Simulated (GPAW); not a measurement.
Runs of GPAW 26.7.0 on HfS2. The structure is trigonal, space group P-3m1 (No. 164). The conventional cell has a = 3.640 Å, b = 3.640 Å, c = 6.056 Å, α = 90.00°, β = 90.00°, γ = 120.00°. Around Hf (site symmetry -3m) lie 6 S at 2.54 Å. Around S (site symmetry 3m) lie 3 Hf at 2.54 Å. The cell is a database's computed one.

| task | level | potentials or basis | spin | cell | k mesh | cutoff (eV) | maxiter | band path | band points | spin axis theta (degrees) | spin axis phi (degrees) | mesh quality | gap on the mesh (eV) | pressure (GPa) | largest force (eV/Å) |
| --- | --- | --- | --- | --- | --- | --- | --- | --- | --- | --- | --- | --- | --- | --- | --- |
| band structure | PW91 | PAW data sets generated in the run's folder for this functional, pw | SOC, no magnetisation | as given | 6 × 6 × 3 | 600 | 150 | GMKGALHA,LM,KH | 80 | 0 | 0 | not flagged | 1.17 | (a) | (c) |
| band structure | mBEEF | GPAW PAW data sets (gpaw-data 1.2.1), pw | SOC, no magnetisation | as given | 6 × 6 × 3 | 600 | 150 | GMKGALHA,LM,KH | 80 | 54.7 | 45 | not flagged | (b) | 0.2 | 0.20 |
| relaxation of cell and atoms | BLYP+D4 | PAW data sets generated in the run's folder for this functional, pw | off | relaxed | 6 × 6 × 3 | 600 | 150 | - | - | - | - | not flagged | 1.01 | 0.0 | - |
| single point | PBE0-1/3 | GPAW PAW data sets (gpaw-data 1.2.1), pw | off | as given | 4 × 4 × 2 | 450 | 60 | - | - | - | - | coarse | 3.28 | - | - |

Alike in all rows: smearing fermi-dirac 0.05 eV.

Fill in the values left out.

(a) 1.8; (b) 1.64; (c) 0.21.

Caveats: some runs use coarse meshes; spin-orbit coupling was added after a scalar SCF, so levels and gaps hold it while energy, forces, pressure and moments don't (some runs); this program's spin-orbit splittings come out too wide for heavy elements (some runs); the PAW data sets were made with another functional, which shifts forces and pressure a little (some runs); spin-orbit coupling is left out, which moves the levels of the heavy elements (some runs); this functional lacks dispersion, which binds the layers, so the pressure and a relaxed spacing across them are unreliable (some runs); the real-space grid changes only in steps as the cell moves (some runs); an odd mesh through Γ misses points on the zone boundary, where band edges often lie (some runs).

A k mesh can miss the band edges, and rows without SOC leave out spin-orbit coupling on Hf.

Runs at the PBE level aren't shown here.

Wall times with 3 atoms in the input: PW91 band structure, 38 s; mBEEF band structure, 1.9 min; BLYP+D4 cell relaxation, 5.3 min; PBE0-1/3 single point, 29 min. They ran on one thread of AMD EPYC 9R45 (Zen 5). This isn't a like-for-like benchmark. The hosts were shared with other jobs, which can slow a run.
